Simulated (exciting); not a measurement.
# NiO (Fm-3m) in exciting: reference runs

Reference runs on NiO: the cell as given.

Everything below comes from runs of exciting sodium. Logs are shortened: lines on timing, memory, paths and dates and some standing lists are left out, and cuts for length are marked.

## 1. The structure

Symmetry: Fm-3m, No. 225, cubic system. The conventional cell has a = 4.172 Å, b = 4.172 Å, c = 4.172 Å, α = 90.00°, β = 90.00°, γ = 90.00°. Ni (site symmetry m-3m) is surrounded by 6 O at 2.09 Å. Around O (site symmetry m-3m) lie 6 Ni at 2.09 Å.

## 2. Single point, PBEsol, collinear spin, ferromagnetic start

Input file input.xml:

```xml
<input>
  <title>NiO</title>
  <structure speciespath="./" tshift="false">
    <crystal scale="1">
      <basevect>0.000000000000 3.941782825153 3.941782825153</basevect>
      <basevect>3.941782825153 0.000000000000 3.941782825153</basevect>
      <basevect>3.941782825153 3.941782825153 0.000000000000</basevect>
    </crystal>
    <species speciesfile="Ni.xml" rmt="2">
      <atom coord="0.000000000000 0.000000000000 0.000000000000" bfcmt="0 0 -8"/>
    </species>
    <species speciesfile="O.xml" rmt="1.45">
      <atom coord="0.500000000000 0.500000000000 0.500000000000" bfcmt="0 0 0"/>
    </species>
  </structure>
  <groundstate do="fromscratch" ngridk="11 11 11" rgkmax="7.5" gmaxvr="14" lmaxapw="10" lmaxmat="10" lmaxvr="8" xctype="GGA_PBE_SOL" stype="Fermi Dirac" swidth="0.00183747" nempty="24" ValenceRelativity="iora*" epsengy="1e-05" epspot="1e-05" maxscl="90" tforce="true" outputlevel="normal">
    <spin reducebf="0.5"/>
  </groundstate>
  <properties>
    <chargedensityplot>
      <plot3d>
        <box grid="15 15 15">
          <origin coord="0 0 0"/>
          <point coord="1 0 0"/>
          <point coord="0 1 0"/>
          <point coord="0 0 1"/>
        </box>
      </plot3d>
    </chargedensityplot>
    <elfplot>
      <plot3d>
        <box grid="15 15 15">
          <origin coord="0 0 0"/>
          <point coord="1 0 0"/>
          <point coord="0 1 0"/>
          <point coord="0 0 1"/>
        </box>
      </plot3d>
    </elfplot>
    <exccplot>
      <plot3d>
        <box grid="15 15 15">
          <origin coord="0 0 0"/>
          <point coord="1 0 0"/>
          <point coord="0 1 0"/>
          <point coord="0 0 1"/>
        </box>
      </plot3d>
    </exccplot>
  </properties>
</input>
```

Potentials or basis: all-electron LAPW+lo, shipped species files, valence relativity iora*.

On the command line:

```sh
OMP_NUM_THREADS=1 exciting_smp
```

INFO.OUT:

```text
================================================================================
EXCITING SODIUM started
[... 10 lines left out ...]

 Lattice vectors (cartesian) :
      0.0000000000      3.9417828252      3.9417828252
      3.9417828252      0.0000000000      3.9417828252
      3.9417828252      3.9417828252      0.0000000000

 Reciprocal lattice vectors (cartesian) :
     -0.7969979050      0.7969979050      0.7969979050
      0.7969979050     -0.7969979050      0.7969979050
      0.7969979050      0.7969979050     -0.7969979050

 Unit cell volume                           :     122.4920983375
 Brillouin zone volume                      :       2.0250303228

 Species :    1 (Ni)
     parameters loaded from                 :    Ni.xml
     name                                   :    nickel
     nuclear charge                         :     -28.00000000
     electronic charge                      :      28.00000000
     atomic mass                            :  106991.52300000
     muffin-tin radius                      :       2.00000000
     # of radial points in muffin-tin       :     350

     atomic positions (lattice) :
       1 :   0.00000000  0.00000000  0.00000000

     magnetic fields (cartesian) :
       1 :   0.00000000  0.00000000 -8.00000000

 Species :    2 (O)
     parameters loaded from                 :    O.xml
     name                                   :    oxygen
     nuclear charge                         :      -8.00000000
     electronic charge                      :       8.00000000
     atomic mass                            :   29165.12203000
     muffin-tin radius                      :       1.45000000
     # of radial points in muffin-tin       :     250

     atomic positions (lattice) :
       1 :   0.50000000  0.50000000  0.50000000

     magnetic fields (cartesian) :
       1 :   0.00000000  0.00000000  0.00000000

 Total number of atoms per unit cell        :       2

 Spin treatment                             :    spin-polarised
 Global magnetic field (cartesian) :        0.00000000   0.00000000   0.00000000
 collinear magnetisation in z-direction

 Number of Bravais lattice symmetries       :      48
 Number of crystal symmetries               :      48

 k-point grid                               :      11   11   11
 Total number of k-points                   :      56
 k-point set is reduced with crystal symmetries

 R^MT_min * |G+k|_max (rgkmax)              :       7.50000000
 Species with R^MT_min                      :       2 (O)
 Maximum |G+k| for APW functions            :       5.17241379
 Maximum |G| for potential and density      :      14.00000000

 G-vector grid sizes                        :      25    25    25
 Total number of G-vectors                  :    5769

 Maximum angular momentum used for
     APW functions                          :      10
     computing H and O matrix elements      :      10
     potential and density                  :       8
     inner part of muffin-tin               :       2

 Total nuclear charge                       :     -36.00000000
 Total electronic charge                    :      36.00000000
 Total core charge                          :      14.00000000
 Total valence charge                       :      22.00000000

 Number of empty states                     :      24
 Total number of valence states             :      72

 Maximum Hamiltonian size                   :     314
 Maximum number of plane-waves              :     298
 Total number of local-orbitals             :      16

 Exchange-correlation type                  :      22
     PBEsol, Phys. Rev. Lett. 100, 136406 (2008)
     Generalised gradient approximation (GGA)

[... 20 lines left out ...]
+ SCF iteration number :    1                                                  +
++++++++++++++++++++++++++++++++++++++++++++++++++++++++++++++++++++++++++++++++
 Total energy                               :     -1596.75243322
 _______________________________________________________________
 Fermi energy                               :         0.27547663
 Kinetic energy                             :      1617.73284878
 Coulomb energy                             :     -3143.73282795
 Exchange energy                            :       -68.90927665
 Correlation energy                         :        -1.84317740
 No external B-field energy in total energy

 DOS at Fermi energy (states/Ha/cell)       :        74.31115676

 Electron charges :
     core                                   :        14.00000000
     core leakage                           :         0.00225443
     valence                                :        22.00000000
     interstitial                           :         3.01000575
     charge in muffin-tin spheres :
                  atom     1    Ni          :        26.12399929
                  atom     2     O          :         6.86599496
     total charge in muffin-tins            :        32.98999425
     total charge                           :        36.00000000

 Moments :
     interstitial                           :         0.04902645
     moment in muffin-tin spheres :
                  atom     1    Ni          :         1.16505404
                  atom     2     O          :         0.11067847
     total moment in muffin-tins            :         1.27573251
     total moment                           :         1.32475896
[... 319 lines left out ...]
 Electron charges :
     core                                   :        14.00000000
     core leakage                           :         0.00233166
     valence                                :        22.00000000
     interstitial                           :         3.16040293
     charge in muffin-tin spheres :
                  atom     1    Ni          :        26.23851109
                  atom     2     O          :         6.60108598
     total charge in muffin-tins            :        32.83959707
     total charge                           :        36.00000000

 Moments :
     interstitial                           :         0.01151350
     moment in muffin-tin spheres :
                  atom     1    Ni          :         0.31106939
                  atom     2     O          :         0.03920272
     total moment in muffin-tins            :         0.35027211
     total moment                           :         0.36178560

 RMS change in effective potential (target) :  0.132794E-01  ( 0.100000E-04)
 Absolute change in total energy   (target) :  0.492284      ( 0.100000E-04)
 Charge distance                   (target) :  0.137442E-02  ( 0.100000E-04)
 Abs. change in max-nonIBS-force   (target) :   0.00000      ( 0.500000E-04)

++++++++++++++++++++++++++++++++++++++++++++++++++++++++++++++++++++++++++++++++
[... 13 further cycles ...]
+ SCF iteration number :   24                                                  +
++++++++++++++++++++++++++++++++++++++++++++++++++++++++++++++++++++++++++++++++
 Total energy                               :     -1594.53258037
 _______________________________________________________________
 Fermi energy                               :         0.30222100
 Kinetic energy                             :      1618.19761801
 Coulomb energy                             :     -3142.18315475
 Exchange energy                            :       -68.69883935
 Correlation energy                         :        -1.84820428
 No external B-field energy in total energy

 DOS at Fermi energy (states/Ha/cell)       :        46.17575302

 Electron charges :
     core                                   :        14.00000000
     core leakage                           :         0.00233101
     valence                                :        22.00000000
     interstitial                           :         3.16558767
     charge in muffin-tin spheres :
                  atom     1    Ni          :        26.24408680
                  atom     2     O          :         6.59032553
     total charge in muffin-tins            :        32.83441233
     total charge                           :        36.00000000

 Moments :
     interstitial                           :         0.01411137
     moment in muffin-tin spheres :
                  atom     1    Ni          :         0.41670625
                  atom     2     O          :         0.05172544
     total moment in muffin-tins            :         0.46843170
     total moment                           :         0.48254307
[... 324 lines left out ...]
 Electron charges :
     core                                   :        14.00000000
     core leakage                           :         0.00233101
     valence                                :        22.00000000
     interstitial                           :         3.16560034
     charge in muffin-tin spheres :
                  atom     1    Ni          :        26.24409071
                  atom     2     O          :         6.59030895
     total charge in muffin-tins            :        32.83439966
     total charge                           :        36.00000000

 Moments :
     interstitial                           :         0.01411969
     moment in muffin-tin spheres :
                  atom     1    Ni          :         0.41699603
                  atom     2     O          :         0.05176606
     total moment in muffin-tins            :         0.46876209
     total moment                           :         0.48288179

 RMS change in effective potential (target) :  0.954021E-07  ( 0.100000E-04)
 Absolute change in total energy   (target) :  0.448206E-07  ( 0.100000E-04)
 Charge distance                   (target) :  0.148204E-07  ( 0.100000E-04)
 Abs. change in max-nonIBS-force   (target) :   0.00000      ( 0.500000E-04)

++++++++++++++++++++++++++++++++++++++++++++++++++++++++++++++++++++++++++++++++
| Convergency criteria checked for the last 2 iterations                       +
| Convergence targets achieved. Performing final SCF iteration                 +
++++++++++++++++++++++++++++++++++++++++++++++++++++++++++++++++++++++++++++++++
 Total energy                               :     -1594.53252210
 _______________________________________________________________
 Fermi energy                               :         0.30222203
 Kinetic energy                             :      1618.19759574
 Coulomb energy                             :     -3142.18307972
 Exchange energy                            :       -68.69883396
 Correlation energy                         :        -1.84820416
 No external B-field energy in total energy

 DOS at Fermi energy (states/Ha/cell)       :        46.21909070

 Electron charges :
     core                                   :        14.00000000
     core leakage                           :         0.00233101
     valence                                :        22.00000000
     interstitial                           :         3.16560026
     charge in muffin-tin spheres :
                  atom     1    Ni          :        26.24409085
                  atom     2     O          :         6.59030889
     total charge in muffin-tins            :        32.83439974
     total charge                           :        36.00000000

 Moments :
     interstitial                           :         0.01411972
     moment in muffin-tin spheres :
                  atom     1    Ni          :         0.41699687
                  atom     2     O          :         0.05176619
     total moment in muffin-tins            :         0.46876306
     total moment                           :         0.48288278

++++++++++++++++++++++++++++++++++++++++++++++++++++++++++++++++++++++++++++++++
+ Self-consistent loop stopped                                                 +
++++++++++++++++++++++++++++++++++++++++++++++++++++++++++++++++++++++++++++++++
 STATE.OUT is written

--------------------------------------------------------------------------------
- Writing atomic positions and forces                                          -
--------------------------------------------------------------------------------

 Atomic positions (lattice) :
 atom     1  Ni  :     0.00000000    0.00000000    0.00000000
 atom     2   O  :     0.50000000    0.50000000    0.50000000

 Total atomic forces including IBS (cartesian) :
 atom     1  Ni  :     0.00000000   -0.00000000    0.00000000
 atom     2   O  :    -0.00000000    0.00000000   -0.00000000

 Atomic force components including IBS (cartesian) :
 atom     1  Ni  :    -0.00000000    0.00000000    0.00000000   HF force
                 :    -0.00000000    0.00000000    0.00000000   core correction
                 :     0.00000000   -0.00000000    0.00000000   IBS correction
 atom     2   O  :     0.00000000   -0.00000000   -0.00000000   HF force
                 :     0.00000000   -0.00000000   -0.00000000   core correction
                 :    -0.00000000    0.00000000   -0.00000000   IBS correction

********************************************************************************
[... 7 lines left out ...]
| EXCITING SODIUM stopped                                                      =
================================================================================
```

Wall time 6.7 min (1 thread of Arm Neoverse V1, shared host); peak memory 0.14 GiB.

Results:

```yaml
Free_energy: -43389.4550 eV
Band_gap_on_the_k_mesh: none (metal or under the smearing width)
Net_moment: 0.48 μB per cell
Site_moments: Ni +0.42; O +0.05 μB
All_electrons_inside_the_program's_atomic_spheres: Ni 26.24; O 6.59 (radii Ni 2.0, O 1.45 bohr)
```

Levels at points of the mesh, in eV from the Fermi level:
Spin up:
| k point | band 9 | band 10 | band 11 | band 12 | band 13 | band 14 |
| --- | --- | --- | --- | --- | --- | --- |
| (0.00, 0.00, 0.00) | -1.98 | -1.98 | -1.92 | -1.92 | 1.52 | 17.60 |
Spin down:
```tsv
k point	band 9	band 10	band 11	band 12	band 13	band 14
(0.00, 0.00, 0.00)	-1.72	-1.72	-1.26	-1.26	1.62	17.59
```

Caveat: the log's total energy holds no entropy term; the free energy is that total less TS from the occupations; a cell with one magnetic atom can't hold antiferromagnetic order, which such compounds often take; semilocal functionals often make such compounds metallic where correlation or magnetic order opens a gap, which also shifts bond lengths.

## 3. Against experiment

Step 2. The gap isn't set beside the deposited one, since this odd mesh misses points on the zone boundary.
